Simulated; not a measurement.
# Be: what changed settings do

The reference input for the program (plane-wave DFT with PAW):

```yaml
crystal:
  lattice:
    - [2.2647826536, 0.0, 0.0]
    - [-1.1323913268, 1.9613593121, 0.0]
    - [0.0, 0.0, 3.57410246]
  atoms:
    - { symbol: Be, position: [0.33333333, 0.66666667, 0.75] }
    - { symbol: Be, position: [0.66666667, 0.33333333, 0.25] }
basis:
  ecutwfc: 420
kpoints:
  mp_grid: { grid: [12, 12, 6] }
hamiltonian:
  xc: pbe
scf:
  occupations: { method: gaussian, width: 0.1 }
output:
  forces: true
  stress: true
  eigenvalues: true
```

Command:

```bash
dft run input.yaml --threads 1 --pin off --max-ram 1331MiB --backend cpu --events-out ev --progress --plain --runs-dir out
```

The run converges in 6 SCF iterations on 76 irreducible k-points: pressure -0.55 GPa, no gap.

Settings here are deliberately varied, not converged. Each trial's input is given as a difference from the reference's; energies are extrapolated to zero smearing where there is one, and pressure is positive in compression. Charged cells sit in a uniform background, and their pressures hang on that convention.

Trial 1:

```diff
 crystal:
+  symmetry: { time_reversal: false }
 scf:
-  occupations: { method: gaussian, width: 0.1 }
+  occupations: { method: fermi_dirac }
+  mixing: { algorithm: anderson, ndim: 2, q_tf: 1.9 }
+  initial_density: { chi_scale: 0, normalization: atom }
+  max_iter: 52
```

The program refuses the input:

```text
Error: inconsistent input (crystal.symmetry.time_reversal, crystal.symmetry.detect): time_reversal: false is refused where crystal.symmetry.detect is not typed false — with detection left on, false cannot take time reversal from the run: detection, or the section that takes its place, decides whether it is kept …
```

Next try, with these keys changed back:

```diff
 crystal:
-  symmetry: { time_reversal: false }
```

The run converges in 6 SCF iterations on 76 irreducible k-points: energy 0.34 meV per atom below the reference, pressure -0.54 GPa, no gap.

Trial 2:

```diff
 crystal:
   atoms:
-    - { symbol: Be, position: [0.33333333, 0.66666667, 0.75] }
+    - { symbol: Be, position: [0.3333333333, 0.6666666667, 0.75], spin: 4.0 }
+total_charge: -0.1
 hamiltonian:
-  xc: pbe
+  xc: revpbe
 scf:
-  occupations: { method: gaussian, width: 0.1 }
+  occupations: { method: tetrahedron }
+  lower_state_search: "off"
 output:
-  eigenvalues: true
+  eigenvalues: false
+  populations: true
+magnetization:
+  spin_polarized: true
```

The run converges in 14 SCF iterations on 76 irreducible k-points: pressure -5.98 GPa (with the neutralising background of the charged cell), cell moment 0.00 μB. It warns that the starting moments were lost; that the state wasn't tested for a lower one; that forces and stress under tetrahedra may miss the energy's slope.

Trial 3:

```diff
 kpoints:
-  mp_grid: { grid: [12, 12, 6] }
+  mp_grid: { grid: [3, 3, 1] }
 hamiltonian:
-  xc: pbe
+  xc: pbesol
+  dispersion: none
 scf:
-  occupations: { method: gaussian, width: 0.1 }
+  occupations: { method: gaussian, width: 0.067 }
+  convergence: { dr2_threshold: "1e-2 eV" }
 output:
+  efg: {}
+magnetization:
+  spin_polarized: true
```

The run converges in 4 SCF iterations on 3 irreducible k-points: pressure 20.09 GPa, cell moment 1.78 μB. It warns that the SCF threshold is loose for the forces; that no starting moments were given; that the state wasn't tested for a lower one; that the SCF threshold is loose for the stress.

Trial 4:

```diff
 basis:
-  ecutwfc: 420
+  ecutwfc: 320
 hamiltonian:
-  xc: pbe
+  xc: pw92
 scf:
+  max_iter: 40
 output:
+  dos: {}
```

The run converges in 6 SCF iterations on 76 irreducible k-points: pressure -6.10 GPa, no gap. It warns that the cutoff lies under the recommended one, 420 eV for these potentials.

Trial 5 (atoms moved):

```diff
 crystal:
   atoms:
-    - { symbol: Be, position: [0.33333333, 0.66666667, 0.75] }
-    - { symbol: Be, position: [0.66666667, 0.33333333, 0.25] }
+    - { symbol: Be, position: [0.3184062161, 0.6630242422, 0.7569644809] }
+    - { symbol: Be, position: [0.6767559306, 0.333108544, 0.2405410215] }
 scf:
+  mixing: { algorithm: broyden, beta: 0.19, ndim: 2 }
+  initial_density: { chi_scale: 0, normalization: atom }
+  max_iter: 99
```

The run converges in 12 SCF iterations on 436 irreducible k-points: energy 8.83 meV per atom above the reference, pressure -0.19 GPa, largest force 0.485 eV/Å, no gap.

Cost: 6 of the runs behind this (inputs of 2 atoms) took 1.2 to 9.1 s of wall time each (median 1.6 s), on one thread (processor not recorded). For example: PBE single point (3 runs), 1.2 to 9.1 s each; PBEsol single point, 1.7 s; revPBE single point, 7.4 s. Each time covers all that its run computed. The program was a development build.
